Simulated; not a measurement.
# HgSe: single point with PBE

Crystal: HgSe.

```xyz
2
Lattice="0.0000 2.9046 2.9337 2.9046 0.0000 2.9337 2.9046 2.9046 0.0000" Properties=species:S:1:pos:R:3 pbc="T T T"
Hg    0.0000    0.0000    0.0000
Se    2.9046    2.9046    2.9337
```

Measurements of this composition are mostly on another form, of space group No. 216.

The cell isn't the ideal one: strained by +1 %.

```json
{"Program": "unnamed code", "Task": "single point", "Functional": "PBE", "Potentials or basis": "built-in PAW", "Cutoff": "420 eV (not typed: the program's choice for these potentials)", "k mesh": "8 × 8 × 8", "Occupations": "fermi-dirac, width 0.05 eV", "Spin": "no spin polarisation"}
```

```yaml
Pressure: -0.9 GPa
Band_gap_on_the_k_mesh: none (metal or under the smearing width)
```

Stress tensor (GPa, compression positive):
```
-0.90  0.00  0.00
 0.00 -0.90  0.00
 0.00  0.00 -0.98
```

Levels at points of the mesh, in eV from the Fermi level:
| k point | band 14 | band 15 | band 16 | band 17 | band 18 | band 19 | band 20 | band 21 | band 22 |
| --- | --- | --- | --- | --- | --- | --- | --- | --- | --- |
| (0.00, 0.00, 0.00) | -6.31 | -6.31 | -1.49 | -1.04 | -1.04 | -0.97 | 9.09 | 9.13 | 9.13 |
| (0.00, 0.00, -0.50) | -6.09 | -6.09 | -5.07 | 0.07 | 0.13 | 2.81 | 4.20 | 5.06 | 5.14 |
| (0.00, -0.50, -0.50) | -6.00 | -5.59 | -4.15 | -2.36 | -2.26 | -2.16 | 6.11 | 9.06 | 9.68 |
| (-0.50, -0.50, 0.00) | -6.00 | -5.59 | -4.13 | -2.28 | -2.28 | -2.12 | 6.16 | 8.98 | 9.85 |

Wall time 1.3 s on 2 threads of Arm Neoverse V2, with other jobs on the host, peak memory 0.36 GiB.

The run has no spin-orbit coupling, so splittings on Hg are missing.
